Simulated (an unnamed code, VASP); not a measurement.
# Si24O47 (V_O): VASP beside the unnamed code, part 2 of 2

Wanted: the spread between two codes on one cell, functional and k mesh. The cell is taken from a series of runs on this material, whose earlier steps may have relaxed, scaled, displaced or heated it; both programs get it as it stands.

VASP 6.6.1 and the unnamed code.

So far. Step 2 (VASP: single point, HSE06): The k-mesh is coarse for exact exchange; levels may shift by about 0.1 eV on a finer one. The PAW data sets were made with PBE, which is usual practice but a small mismatch for other functionals.

## Step 3: unnamed code: single point, HSE06

Level of this step: the unnamed code beside VASP: Kohn-Sham DFT, plane waves, HSE06 (unnamed code).

The unnamed code runs on its PAW soft_1 files.

The same cell, functional and mesh now go to the unnamed code.

Contents of input.yaml:

```yaml
crystal:
  checkpoint: "../q0.relax.run"
  host: checkpoint
basis:
  ecutwfc: 420
  xc_grid: 2
hamiltonian:
  xc: hse06
  pseudopotentials: { kind: paw, paw: { folder: soft_1 } }
kpoints:
  mp_grid: { grid: [1, 1, 1] }
scf:
  occupations: { method: fixed }
  max_iter: 60
output:
  forces: true
  charged_corrections:
    epsilon: [2.49, 2.49, 2.52]
    static_epsilon: [4.64, 4.64, 4.86]
    defect_position: [0.293757, 0.427298, 0.55936]
  eigenvalues: true
  eigenstates: { localisation: true }
  populations: true
checkpoint:
  read: "../q0.relax.run"
  write: "../q0.hyb.run"
  compress: false
  write_wavefunctions: false
  write_every: 100000
```

On the command line:

```bash
> dft run input.yaml --threads 8 --pin off --max-ram 18841MiB --backend cpu --events-out ev --progress --plain --runs-dir out
```

Numbers of over 12 decimals in the logs are rounded to 6 here.

The program printed:

```text
Warning: checkpoint.read: hamiltonian.xc differs: saved pbesol, current hse06; the SCF iterates under this deck's functional from the saved state
crystal.checkpoint: the structure is that of <dir>, a `relax` run, at its step 8: its result, under pbesol at a charge of 0 e; 71 atoms read, 0 with a starting moment; this deck's functional is hse06; crystal.structure_sha256 for this input is
exact exchange: scf.exx.singularity resolves to wigner_seitz, which cuts the screened interaction at the faces of the exchange supercell's Wigner-Seitz cell, so that each pair interacts once, at the shortest of its separations (the periodic images that this leaves out come, for a point-like exchange hole, to about 0.009 eV on a filled level). The cut falls within the interaction's reach, and what an exchange supercel [...]
Engine: dft, aarch64-unknown-linux-gnu
Pseudopotentials: kind: paw
Pseudopotential: Si, paw, valence charge 4, recommended cutoff 420 eV (normal), soft_1/Si.paw
Pseudopotential: O, paw, valence charge 6, recommended cutoff 420 eV (normal), soft_1/O.paw
Functional definition: HSE06
  parameter a = 0.25
  parameter omega = 0.11/bohr
  exchange = pbe_x - a*pbe_x_sr(omega) + a*exact_x_sr(omega)
  correlation = pbe_c
davidson cushion auto → on  (no smearing: the cushion is to keep the highest requested band from converging to the state above it; pin scf.eigensolver.cushion to override)
Crystal: 71 atoms, lattice volume = 923.114 Å³
Basis set: ecut = 420 eV, 18049 PW (Γ), exchange–correlation on 144×144×150 points (8 copies of the dense FFT grid, shifted against one another)
Bands: 260, of which v1, the nominal top of the filled ones, is band 189 counted from 1 (188 counted from 0)
Symmetry: 1 space group operations
Space group: P1 (ITA 1), of the structure as read, at distance tolerance 9.7e-5 Å
k-points: 1
Non-local potential: Si, projectors of the file, l = 0: 2, l = 1: 2, l = 2: 1
Non-local potential: O, projectors of the file, l = 0: 2, l = 1: 2, l = 2: 1
PAW form: soft (Blöchl's): semilocal exchange-correlation on the pseudo side does not see the compensation charge
PAW frozen core: Si, regenerated for the run's functional, and the local potential with it (the file was generated under x = pbe(κ = 0.804, μ = 0.219515), c = pbe(β = 0.066725))
PAW frozen core: O, regenerated for the run's functional, and the local potential with it (the file was generated under x = pbe(κ = 0.804, μ = 0.219515), c = pbe(β = 0.066725))
PAW one-centre angular grid: Si, 110 points (default); XC on 64 Gauss nodes
PAW one-centre angular grid: O, 110 points (default); XC on 96 Gauss nodes
Initial density: read from a saved state, or passed on in memory by an earlier SCF of this step, an earlier step, the calling program or the single point that the run made first
Initial wavefunctions: pseudopotential atomic-orbital guess
Functional: x = pbe(κ = 0.804, μ = 0.219515), c = pbe(β = 0.066725), warm-up for x = pbe(κ = 0.804, μ = 0.219515) + 0.25 (exact − pbe) at short range (hse, ω = 0.207870 Å⁻¹), c = pbe(β = 0.066725); HSE06 as pw.x's `hse` composes it (authors' and Libxc's form: `xc: wpbeh`)
iter 1 solved again at ethr=2.49e-4 eV; its pass at ethr=1.00e-1 eV (dr2=9.41e-1 eV) is discarded
SCF iter   1: F=—  HF=-42008.103150 eV  |F-HF|=—  |Δ(HF+E_count)|=         —  Δρ=1.17e-2  dr2=9.44e-1  ethr=2.49e-4  ⟨swp⟩=9.0  Hψ=1995  notcnv=0
preconditioner: auto → none  [insulator: Δε(μ)=5.594 eV  Ē_g=16.741 eV  n_scr=212 (ndim 8)  ℏωp=23.8 eV  f_vac=0.114]
SCF iter   2: F=—  HF=-42007.868270 eV  |F-HF|=—  |Δ(HF+E_count)|=   2.35e-1  Δρ=4.69e-3  dr2=1.25e-1  ethr=2.49e-4  ⟨swp⟩=4.0  Hψ=788  notcnv=0
iter 3 solved again at ethr=2.88e-7 eV; its pass at ethr=3.30e-5 eV (dr2=1.09e-3 eV) is discarded
SCF iter   3: F=-42007.829770 eV  HF=-42007.829841 eV  |F-HF|=7.03e-5  |Δ(HF+E_count)|=   3.84e-2  Δρ=4.95e-4  dr2=9.89e-4  ethr=2.88e-7  ⟨swp⟩=5.0  Hψ=1545  notcnv=0
[...]
Fermi energy:    1.661767 eV
--- Per-component energies (eV) ---
  E_band       = -2372.339571
  E_kinetic    = 9198.965405
  E_local      = -23374.076579  (includes V_loc(G=0)·N_el)
  E_nonlocal   = 2915.057874
  E_hartree    = 8615.373896
  E_xc         = -3822.599754
  E_vxc        = -4377.181181  (∫ρ·V_xc dr)
  E_exx        = -1083.679090  (= α·E_x^exact, valence–valence)
  E_paw        = -19834.757388  (= ΣΔE_a)
  E_vpaw       = -1798.536047  (= ΣTr[D̂ρ^β])
  E_aug_tail   = 0.038805  (compensation charges beyond the density's cutoff)
  E_ewald      = -14627.549508
  E_core_change = -2.671804  (= ΣΔE_core)
  E_smearing   = -0.000000  (= −TS)
  E_closure    = -0.000106  (closes the sum)
  Σ components = -42015.898249   (vs F -42015.898249, Δ=7.28e-12)
--- Forces (eV/Å), atoms counted from 1 ---
  atom   1  Si     0.00252514    -0.00344218     0.00288528
  atom   2  Si     0.02127332     0.00014692     0.02220202
  atom   3  Si    -0.05576883     0.00909147     0.02691962
  atom   4  O     -0.09152383     0.15950774     0.04706178
  atom   5  O     -0.11914901    -0.16994889     0.11223228
  atom   6  O      0.19442000     0.00320810     0.11869277
  atom   7  O      0.21456981     0.03814199    -0.10575969
  atom   8  O     -0.06297773     0.15327530    -0.14165478
  atom   9  O     -0.08836080    -0.21432917    -0.03782064
  atom  10  Si     0.08840329    -0.29671893    -0.19132863
  atom  11  Si     0.01454556     0.00779192    -0.02517447
  atom  12  Si    -0.01754069    -0.01392214     0.00176941
  atom  13  O     -0.07997076     0.18542591     0.11925169
  atom  14  O      0.19701020    -0.04884541     0.15052493
  atom  15  O      0.17053051     0.05623637    -0.06434253
  atom  16  O     -0.12147500     0.18834157    -0.11865513
  atom  17  O     -0.09597869    -0.18167063    -0.12738031
  atom  18  Si     0.01648442    -0.03071493    -0.01398899
  atom  19  Si     0.01516963    -0.01789373    -0.00730419
  atom  20  Si    -0.02987946    -0.00789992    -0.00631949
  atom  21  O     -0.08139493     0.17560979     0.11485443
  atom  22  O     -0.14241287    -0.17422344     0.08816989
  atom  23  O      0.19761820     0.01851333     0.14134937
  atom  24  O      0.21393241     0.01218177    -0.12009924
[...]
atom  64  Si     0.01049576     0.00741330     0.00102068
  atom  65  Si     0.01962477    -0.00515035     0.00202098
  atom  66  O     -0.10279267     0.16637555     0.11564709
  atom  67  O     -0.12811255    -0.19897683     0.12019235
  atom  68  O      0.20582366     0.00557239     0.12746855
  atom  69  O      0.20725640     0.00298179    -0.11757130
  atom  70  O     -0.10009025     0.17804525    -0.13682935
  atom  71  O     -0.11298583    -0.18816607    -0.15034967
  max |Σ_I F_I| component: 2.61e-4 eV/Å
--- Band table (eV) ---
  k-point 0: bands = [... 185 lower, 0.8848, 0.8969, 0.9520, 1.6618, 8.7099, 9.5302, 9.5790, 10.2259, ... 67 higher]
--- Löwdin populations: 71 sites ---
  site symbol       q [e]
     0     Si      2.2083
     1     Si      2.2104
     2     Si      2.2066
     3      O      6.7816
     4      O      6.7863
     5      O      6.7878
     6      O      6.7865
     7      O      6.7867
     8      O      6.7799
     9     Si      2.6167
    10     Si      2.2131
    11     Si      2.2117
    12      O      6.7875
    13      O      6.7832
    14      O      6.7838
    15      O      6.7860
    16      O      6.7869
    17     Si      2.2053
    18     Si      2.2055
    19     Si      2.2073
    20      O      6.7862
    21      O      6.7842
    22      O      6.7871
    23      O      6.7869
[...]
63     Si      2.2133
    64     Si      2.2113
    65      O      6.7876
    66      O      6.7848
    67      O      6.7860
    68      O      6.7881
    69      O      6.7862
    70      O      6.7859
  spilling = 0.013904 (of n_electrons = 378.000000)
```

The job ended after 47 s (8 threads of Arm Neoverse V2, shared host; peak memory 2.2 GiB).

## Step 4: Side by side

Known differences besides the potentials themselves: exact exchange at q = 0 is treated differently, which shows on coarse meshes; VASP keeps PBE cores, the unnamed code makes them for the functional; fixed occupations in the unnamed code, narrow Gaussian smearing in VASP; the cutoff is 420 eV in the unnamed code and 520 eV in VASP (PREC = Accurate, projectors in real space); VASP takes a coarser grid for exact exchange (PRECFOCK = Fast). Total energies have different zeros and are not compared.

Compared:

| quantity | unnamed code | VASP | difference |
| --- | --- | --- | --- |
| gap on the k mesh (eV) | 7.048 | 7.078 | -0.030 |

Forces on 8 of the 71 atoms, those with the largest forces and the largest differences (eV/Å; atoms numbered as in POSCAR):

```csv
atom,"unnamed code x, y, z","VASP x, y, z"
Si4,"0.088, -0.297, -0.191","0.066, -0.283, -0.161"
Si12,"-0.267, 0.153, 0.208","-0.271, 0.128, 0.180"
O41,"-0.060, -0.276, -0.099","-0.059, -0.298, -0.109"
O44,"0.241, -0.034, 0.122","0.260, -0.042, 0.141"
O53,"-0.057, -0.188, -0.063","-0.063, -0.216, -0.079"
O55,"-0.152, -0.182, 0.120","-0.167, -0.201, 0.138"
O61,"-0.114, -0.190, 0.155","-0.124, -0.208, 0.161"
O67,"-0.128, -0.199, 0.120","-0.144, -0.210, 0.133"
```

The forces differ by 13 meV/Å r.m.s., which is 10.5 % of the r.m.s. force of 0.128 eV/Å (both taken over all components). A gap on the mesh is an upper bound, since the band edges may lie between its points.

## Step 5: Outcome

| Quantity | Value |
| --- | --- |
| r.m.s. force difference (single point, HSE06) | 13 meV/Å |

The r.m.s. force difference is 13 meV/Å (single point, HSE06), beyond the 12 meV/Å picked in this series as the mark of a large difference. What causes the difference of the single point, HSE06 pair stays open here. How closely two codes agree says nothing of how well the functional describes the real material.

[Lines on the potential files, build, host, timing and source positions are cut from VASP's logs without a mark.]

[Logs are printed without paths, hosts, clocks, repeated set-up lines and the standing remarks that a program may print on its own settings, such as how far it seeks lower states.]

[Hosts, paths, dates, database ids (printed as entryN), source tags and the programs' standing remarks are cut or masked in the printed files.]

[VASP runs that did not converge can be left out without a line of their own.]
